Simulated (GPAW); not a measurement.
Runs of GPAW 26.7.0 on AgRh. Symmetry: P-6m2, No. 187, hexagonal system. The conventional cell has a = 2.778 Å, b = 2.778 Å, c = 4.809 Å, α = 90.00°, β = 90.00°, γ = 120.00°. Around Ag (site symmetry -6m2) lie 6 Ag at 2.78 Å and 6 Rh at 2.89 Å. Around Rh (site symmetry -6m2) lie 6 Rh at 2.78 Å and 6 Ag at 2.89 Å. The cell comes from a database or a generator and needn't be the stable form of this composition.

```csv
level,potentials or basis,cell,smearing,smearing order,gap on the mesh (eV),pressure (GPa)
RPBE+D4,"the program's PAW data sets (release 1.2.1) made for this functional, pw","atoms moved at random, drawn with an rms of 0.1 Å",methfessel-paxton 0.1 eV,1,none,(a)
PBE,"GPAW PAW data sets (gpaw-data 1.2.1), pw",as given,gaussian 0.05 eV,-,none,-1.7
PBEsol,"PAW data sets generated in the run's folder for this functional, pw",as given,gaussian 0.02 eV,-,none,-9.8
PBEsol,"PAW data sets generated in the run's folder for this functional, pw",as given,fermi-dirac 0.05 eV,-,none,-9.7
PBE,"GPAW PAW data sets (gpaw-data 1.2.1), pw",as given,fermi-dirac 0.05 eV,-,none,-1.7
PBE,"GPAW PAW data sets (gpaw-data 1.2.1), pw",as given,gaussian 0.1 eV,-,none,-1.7
```

Alike in all rows: task single point; no spin polarisation; k mesh 11 × 11 × 6; cutoff (eV) 600.

Q: Fill in the values left out.

A: (a) -8.5.

Caveats: this smearing can pin the Fermi level at a band edge (some runs); pairwise dispersion overbinds metals, which lowers pressure and volume (some runs).

A k mesh can miss the band edges, and the runs leave out spin-orbit coupling on Ag, Rh.

A gap of «none» marks a metal or a gap under the smearing width.

Not every run made on this cell is shown here.

Wall times with 2 atoms in the input: PBE single point (3 runs), 24 to 28 s each; PBEsol single point (2 runs), 33 to 44 s each; RPBE+D4 single point, 2.8 min. They ran on one thread of various AMD EPYC and Arm Neoverse processors. Each time covers all that its run computed. The hosts were shared with other jobs.
